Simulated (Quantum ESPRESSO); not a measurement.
Runs of Quantum ESPRESSO 7.5 on SiC (Moissanite 3C). The structure is cubic, space group F-43m (No. 216). The conventional cell has a = 4.358 Å, b = 4.358 Å, c = 4.358 Å, α = 90.00°, β = 90.00°, γ = 90.00°. Si (site symmetry -43m) has 4 C at 1.89 Å as nearest neighbours. C (site symmetry -43m) has 4 Si at 1.89 Å as nearest neighbours. 

```tsv
level	potentials or basis	V0 of scaled cells (Å³/atom)	B0 (GPa)
PW91+D4	PseudoDojo 0.4.1 SR PBE standard	(a)	217
BLYP+D4	PseudoDojo 0.4.1 SR PBE standard	10.40	(b)
RPBE+D4	PseudoDojo 0.4.1 SR PBE standard	10.06	227
PBE+D4	PseudoDojo 0.4.1 SR PBE standard	10.30	219
BP86+D4	PseudoDojo 0.4.1 SR PBE standard	(c)	219
PW86PBE+D4	PseudoDojo 0.4.1 SR PBE standard	10.49	205
PBEsol+D4	PseudoDojo 0.4.1 SR PBEsol standard	10.23	225
revPBE+D4	PseudoDojo 0.4.1 SR PBE standard	10.10	226
```

Alike in all rows: task equation of state; no spin polarisation; cell as given; k mesh 10 × 10 × 10; cutoff (eV) 1116; smearing fermi-dirac 0.05 eV.

Q: Fill in the values left out.

A: (a) 10.36; (b) 207; (c) 10.24.

Caveats: the potentials were made for another functional, which shifts forces and pressure (some runs).

Time and hardware: 8 timed runs behind this (inputs of 2 atoms) needed 77 to 89 s of wall time each (median 80 s), on one thread of Arm Neoverse V2. Of these: BP86+D4 equation of state, 77 s; revPBE+D4 equation of state, 89 s. The times give a sense of scale, and aren't a controlled comparison. The hosts were shared with other jobs.
